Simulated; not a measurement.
All numbers below come from DFT PBE, scalar-relativistic, plane waves, PAW.

Levels along Γ–M–K–Γ–A–L–H–A | L–M | H–K, in eV from a zero inside the gap, sorted by energy at each point. Points in fractions of the primitive reciprocal vectors: Γ (0.000 0.000 0.000), M (0.500 0.000 0.000), K (0.333 0.333 0.000), A (0.000 0.000 0.500), L (0.500 0.000 0.500), H (0.333 0.333 0.500).
```
point  k (1/Å, with 2π)  band 29  band 30  band 31  band 32  band 33  band 34  band 35
    Γ             0.000    -3.55    -3.28    -3.28    -2.90     2.99     2.99     3.01
    -             0.123    -3.48    -3.34    -3.28    -2.91     2.99     3.00     3.00
    -             0.247    -3.51    -3.37    -3.29    -2.94     2.98     2.99     2.99
    -             0.370    -3.51    -3.31    -3.28    -2.98     2.96     2.98     2.99
    -             0.494    -3.47    -3.35    -3.23    -3.04     2.95     2.97     2.98
    -             0.617    -3.43    -3.42    -3.24    -3.09     2.95     2.97     2.99
    -             0.741    -3.49    -3.41    -3.29    -3.13     2.95     2.96     2.98
    M             0.864    -3.50    -3.40    -3.33    -3.15     2.96     2.96     2.96
    -             0.935    -3.51    -3.38    -3.31    -3.15     2.96     2.96     2.96
    -             1.006    -3.49    -3.37    -3.27    -3.16     2.94     2.95     2.96
    -             1.078    -3.47    -3.36    -3.22    -3.18     2.93     2.94     2.97
    -             1.149    -3.44    -3.35    -3.21    -3.18     2.92     2.93     2.98
    -             1.220    -3.42    -3.33    -3.23    -3.14     2.91     2.92     2.98
    -             1.292    -3.41    -3.32    -3.26    -3.12     2.90     2.91     2.98
    K             1.363    -3.40    -3.29    -3.29    -3.11     2.90     2.90     2.98
    -             1.505    -3.41    -3.33    -3.23    -3.14     2.90     2.92     2.98
    -             1.648    -3.42    -3.29    -3.22    -3.16     2.92     2.95     2.98
    -             1.790    -3.39    -3.32    -3.25    -3.08     2.93     2.98     2.98
    -             1.933    -3.44    -3.34    -3.27    -3.01     2.95     2.98     2.99
    -             2.075    -3.53    -3.35    -3.30    -2.95     2.97     2.99     2.99
    -             2.218    -3.46    -3.36    -3.28    -2.92     2.99     3.00     3.00
    Γ             2.361    -3.55    -3.28    -3.28    -2.90     2.99     2.99     3.01
    -             2.421    -3.58    -3.28    -3.28    -2.93     2.99     2.99     3.00
    -             2.482    -3.54    -3.29    -3.29    -3.01     2.99     2.99     3.00
    -             2.543    -3.50    -3.29    -3.29    -3.14     2.98     2.98     3.00
    -             2.604    -3.46    -3.31    -3.31    -3.30     2.98     2.98     2.99
    -             2.664    -3.42    -3.42    -3.32    -3.32     2.98     2.98     2.99
    -             2.725    -3.39    -3.39    -3.34    -3.34     2.98     2.98     2.99
    A             2.786    -3.36    -3.36    -3.36    -3.36     2.98     2.98     2.98
    -             2.909    -3.38    -3.38    -3.36    -3.36     2.98     2.98     2.98
    -             3.033    -3.42    -3.42    -3.36    -3.36     2.98     2.98     2.98
    -             3.156    -3.47    -3.47    -3.37    -3.37     2.98     2.98     2.98
    -             3.280    -3.48    -3.48    -3.39    -3.39     2.98     2.98     2.98
    -             3.403    -3.46    -3.46    -3.42    -3.42     2.97     2.97     2.99
    -             3.526    -3.45    -3.45    -3.45    -3.45     2.97     2.97     2.98
    L             3.650    -3.46    -3.46    -3.46    -3.46     2.97     2.97     2.98
    -             3.721    -3.49    -3.49    -3.42    -3.42     2.97     2.97     2.98
    -             3.792    -3.52    -3.52    -3.38    -3.38     2.96     2.96     2.98
    -             3.864    -3.54    -3.54    -3.33    -3.33     2.94     2.94     2.98
    -             3.935    -3.56    -3.56    -3.30    -3.30     2.93     2.93     2.98
    -             4.006    -3.57    -3.57    -3.27    -3.27     2.92     2.92     2.98
    -             4.077    -3.58    -3.58    -3.25    -3.25     2.91     2.91     2.99
    H             4.149    -3.58    -3.58    -3.25    -3.25     2.91     2.91     2.99
    -             4.291    -3.57    -3.57    -3.26    -3.26     2.92     2.92     2.98
    -             4.434    -3.59    -3.59    -3.27    -3.27     2.94     2.94     2.98
    -             4.576    -3.60    -3.60    -3.29    -3.29     2.96     2.96     2.98
    -             4.719    -3.54    -3.54    -3.32    -3.32     2.97     2.97     2.98
    -             4.861    -3.45    -3.45    -3.35    -3.35     2.98     2.98     2.98
    -             5.004    -3.38    -3.38    -3.36    -3.36     2.98     2.98     2.98
    A             5.146    -3.36    -3.36    -3.36    -3.36     2.98     2.98     2.98
    L             5.146    -3.46    -3.46    -3.46    -3.46     2.97     2.97     2.98
    -             5.207    -3.48    -3.48    -3.45    -3.44     2.97     2.97     2.98
    -             5.268    -3.51    -3.49    -3.44    -3.42     2.97     2.97     2.98
    -             5.329    -3.50    -3.43    -3.43    -3.40     2.96     2.97     2.97
    -             5.390    -3.51    -3.42    -3.38    -3.32     2.96     2.97     2.97
    -             5.450    -3.51    -3.41    -3.36    -3.23     2.96     2.96     2.97
    -             5.511    -3.52    -3.40    -3.34    -3.17     2.96     2.96     2.96
    M             5.572    -3.50    -3.40    -3.33    -3.15     2.96     2.96     2.96
    H             5.572    -3.58    -3.58    -3.25    -3.25     2.91     2.91     2.99
    -             5.633    -3.57    -3.57    -3.28    -3.22     2.91     2.91     2.98
    -             5.693    -3.55    -3.55    -3.31    -3.19     2.91     2.91     2.98
    -             5.754    -3.50    -3.50    -3.34    -3.16     2.91     2.91     2.98
    -             5.815    -3.44    -3.44    -3.37    -3.14     2.91     2.91     2.98
    -             5.876    -3.39    -3.36    -3.36    -3.12     2.90     2.90     2.98
    -             5.936    -3.40    -3.31    -3.31    -3.12     2.90     2.90     2.98
    K             5.997    -3.40    -3.29    -3.29    -3.11     2.90     2.90     2.98
```

The cell has space group P6_3/mmc, 8 atoms and 64 electrons in the valence of the PAW potentials, and holds 2 elements, among them F; it is relaxed at this level.

Cutoff 420 eV, k mesh 6×6×4. No spin polarisation.

Question: Which material gives these bands?

Answer: LaF$_{3}$, conventional cell a = 4.199 Å, b = 4.199 Å, c = 7.385 Å, α = 90.00°, β = 90.00°, γ = 120.00°. Other compounds weren't ruled out.

Spin-orbit coupling is left out, which matters for the bands of heavy elements.

It was relaxed from a cell as deposited in COD.

Wall time of the runs with 8 atoms in the input, where recorded: PBE cell relaxation, 8.6 s; PBE single point, 56 s. They ran on one thread of Intel Xeon 6975P-C (Granite Rapids). Launch command: `dft run input.yaml --threads 1 --pin off --max-ram 2560MiB --backend cpu --events-out ev --progress --plain --runs-dir out`. The times give a sense of scale, and aren't a controlled comparison. The hosts were shared, and the program was a development build.
